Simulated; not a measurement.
**Ti2Be17: Electrostatic potentials at the Be nuclei**

Cell: a computed structure from the Materials Project (it need not be an observed phase), atoms as given.

```cif
data_Ti2Be17
_symmetry_space_group_name_H-M 'P6_3/mmc'
_symmetry_Int_Tables_number 194
_cell_length_a 7.3438
_cell_length_b 7.3438
_cell_length_c 7.1700
_cell_angle_alpha 90.000
_cell_angle_beta 90.000
_cell_angle_gamma 120.000
loop_
_atom_site_label
_atom_site_type_symbol
_atom_site_symmetry_multiplicity
_atom_site_Wyckoff_symbol
_atom_site_fract_x
_atom_site_fract_y
_atom_site_fract_z
Ti1 Ti 2 b 0.0000 0.0000 0.2500
Ti3 Ti 2 d 0.3333 0.6667 0.7500
Be5 Be 4 f 0.3333 0.6667 0.3979
Be9 Be 6 g 0.5000 0.5000 0.5000
Be15 Be 12 j 0.3306 0.3696 0.2500
Be27 Be 12 k 0.1643 0.8357 0.5151
```

One atom of each set is listed.

Method: Kohn–Sham DFT, r2SCAN, plane waves and PAW, scalar-relativistic, 500 eV cutoff, Γ-centred 5×5×5 k-points, Fermi–Dirac smearing 0.05 eV.

The potential at a nucleus is that of all electrons and the other nuclei. A higher potential binds the core electrons more strongly, so differences between sites of one element are the initial-state part of core-level shifts.

(1) Rank the Be sites by the potential at the nucleus, lowest first, and give each against the lowest.
A. Be5: 13 Be at 2.12–2.42 Å, 1 Ti at 2.52 Å
B. Be15: 10 Be at 2.12–2.42 Å, 2 Ti at 2.58–2.61 Å
C. Be27: 9 Be at 2.10–2.31 Å
D. Be9: 10 Be at 2.12–2.24 Å

## Answers

(1) D (0.00 V), C (0.22 V), B (0.31 V), A (0.75 V).

Timing: the run behind this (38 atoms in its input) took 2.6 min of wall time on one thread of Arm Neoverse V1. The command was `dft run input.yaml --threads 1 --pin off --max-ram 2560MiB --backend cpu --events-out ev --progress --plain --runs-dir out`. The host was shared, so the time is rough. The program was a development build.
